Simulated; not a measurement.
**A point defect in AlN**

Theory: DFT PBEsol, scalar-relativistic, plane waves, PAW. (420 eV cutoff, 2×2×2 k-mesh, shifted by half a step, Gaussian smearing of 0.01 eV, collinear spin)

Host crystal, relaxed:

```xyz
4
Lattice="3.1138 0.0000 0.0000 -1.5569 2.6966 0.0000 0.0000 0.0000 4.9837" Properties=species:S:1:pos:R:3 pbc="T T T"
Al    1.5569    0.8989    2.4870
Al    0.0000    1.7977    4.9788
N     1.5569    0.8989    4.3905
N     0.0000    1.7977    1.8987
```

Supercell of 36 atoms, rows in host cell vectors: 2 1 -1; -1 -2 -1; -1 1 -1. Atoms relax at the host's cell from a start displaced at random by 0.06 Å near the defect, so other minima may exist. The cell is small, so energies carry finite-size errors of tenths of an eV. The host's Kohn–Sham gap is 4.09 eV. Atoms are taken from and returned to the elements' standard states. Charged cells are corrected for image charges with the computed static dielectric tensor (mean 8.7) and aligned with the host's potential at far atoms (alignment terms reach 0.28 eV). No band-filling term is added, and the Fermi level counts from the host's valence band top.

The defect is a foreign atom on an Al site at (0.667, 0.333, 0.499) of the host cell.

| charge | E_f at the valence band top (eV) | over the neutral state (eV) | moment (μB) | largest move (Å) | atoms near the site |
| --- | --- | --- | --- | --- | --- |
| 0 | 4.01 | 0.00 | 5.00 | 0.06 | 3 N at 1.94 Å, 1 N at 1.96 Å |
| -1 | 6.80 | 2.79 | 4.00 | 0.16 | 3 N at 2.00 Å, 1 N at 2.02 Å |

Among the charges computed the stable one is 0 at the valence band top, changing to -1 at 2.79 eV. In charge -1 the cell has partly filled bands: a level of the defect may be part filled, the carrier may sit in the host's bands, or levels may cross between the k points, so transitions that involve it are doubtful.

Q: Which element is it? Judge by the nearest distance in charge 0 and covalent radii.
A. Fe
B. Nb
C. Na
D. Be
E. Sc

A: A. The nearest neighbour is N at 1.94 Å, and the summed covalent radii with N are 1.67 Å for Be, 2.03 Å for Fe, 2.37 Å for Na, 2.35 Å for Nb, 2.41 Å for Sc, so Fe fits best. Bonds can miss such sums by a tenth of an ångström or more.

Cost: 3 runs of about 12 core-minutes in all, on Intel Xeon Processor @ 2.70GHz (shared hosts).